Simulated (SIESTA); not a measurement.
# Li2O in SIESTA: the effect of target pressure

Li2O:

```
CELL_PARAMETERS angstrom
0.00000 2.32685 2.32685
2.32685 0.00000 2.32685
2.32685 2.32685 0.00000
ATOMIC_POSITIONS crystal
O 0.00000 0.00000 0.00000
Li 0.25000 0.25000 0.25000
Li 0.75000 0.75000 0.75000
```

The cell comes from a database or a generator and needn't be the stable form of this composition.

Alike in all runs:

```yaml
Program: SIESTA 5.4.2
Task: relaxation of cell and atoms
Functional: PBE
Potentials_or_basis: PseudoDojo 0.4 standard (PBE files)
Basis: DZP (energy shift 0.003 Ry; two zetas on semicore shells)
Grid_cutoff: 800 Ry
Energy_shift: 0.003 Ry
k_mesh: 7 × 7 × 7
Occupations: fermi-dirac, width 0.05 eV
Spin: no spin polarisation
```

Each run relaxes the cell or the atoms first.

```tsv
target pressure	target pressure	relaxed volume (Å³/atom)	gap on the mesh (eV)
0 GPa	-	8.43	5.05
2 GPa	2 GPa	8.20	5.25
5 GPa	5 GPa	7.95	5.34
10 GPa	10 GPa	7.56	5.43
20 GPa	20 GPa	?	?
30 GPa	30 GPa	6.59	5.68
```

Task: What does the run with target pressure 20 GPa give?

Result: Relaxed volume 7.01 Å³/atom; gap on the mesh 5.57 eV.

Worked out: In Murnaghan's law V^(-B') rises as a straight line in P. The other rows fit best with B' = 3.5, V0 = 8.42 Å³/atom and B0 = 77 GPa, which gives 7.00 Å³/atom at 20 GPa, against the run's 7.01. A parabola through the other rows of the gap on the mesh, of slope 0.0105 eV per GPa there, gives 5.66 eV, against the run's 5.57.

Caveats: an odd mesh through Γ misses points on the zone boundary, where band edges often lie; the basis of atomic orbitals isn't converged, which shifts pressures, moduli and gaps; the volume moved by over 15 % (some runs).

Time and hardware: 6 timed runs behind this (PBE cell relaxation; inputs of 3 atoms) took 1.9 to 9.3 min of wall time each (median 5.1 min), on one thread of Arm Neoverse V2. Launch command of the longest: `siesta Li2O.fdf > Li2O.out 2>&1`. The hosts were shared with other jobs.
